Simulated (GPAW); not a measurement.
Crystal: Sn.

```
Sn
1.0
    -1.89465    1.89465    1.89465
     1.89465   -1.89465    1.89465
     1.89465    1.89465   -1.89465
Sn
1
Cartesian
  0.0000 0.0000 0.0000
```

This isn't the form of Sn at room conditions, which is tetragonal (white tin).

* Program: GPAW 26.7.0
* Task: relaxation of cell and atoms
* Functional: PBEsol
* Dispersion: D3(BJ)
* Potentials or basis: PAW data sets generated in the run's folder for this functional
* Cutoff: 600 eV
* Basis: pw
* k mesh: 10 × 10 × 10
* Occupations: fermi-dirac, width 0.05 eV
* Spin: no spin polarisation

At the start: pressure -4.8 GPa; volume 27.20 Å³/atom.

**Question.** Where does the relaxation end?

**Answer.** Over 4 steps the energy falls by 43.6 meV/atom and the volume is 24.69 Å³/atom (-9.3 %); space group Im-3m (No. 229, to 0.05 Å).

Step by step:
```tsv
step	energy change (eV)	largest force (eV/Å)	pressure (GPa)	volume (Å³)
1	0.0000	0.0000	-4.82	27.20
2	-0.0244	0.0000	-3.41	26.27
3	-0.0430	0.0000	0.81	24.35
4	-0.0436	0.0000	-0.09	24.69
```

Final structure:
```cif
data_structure
_symmetry_space_group_name_H-M 'P 1'
_symmetry_Int_Tables_number 1
_cell_length_a 3.1770
_cell_length_b 3.1770
_cell_length_c 3.1770
_cell_angle_alpha 109.471
_cell_angle_beta 109.471
_cell_angle_gamma 109.471
_cell_volume 24.69
loop_
_atom_site_label
_atom_site_type_symbol
_atom_site_fract_x
_atom_site_fract_y
_atom_site_fract_z
_atom_site_occupancy
Sn1 Sn 0.00000 0.00000 0.00000 1
```

Caveat: the real-space grid changes only in steps as the cell moves; pairwise dispersion overbinds metals, which lowers pressure and volume.

Timing: the PBEsol+D3(BJ) cell relaxation behind this took 24 s of wall time on one thread of Intel Xeon 6975P-C (Granite Rapids). The host was shared, so the time is rough.
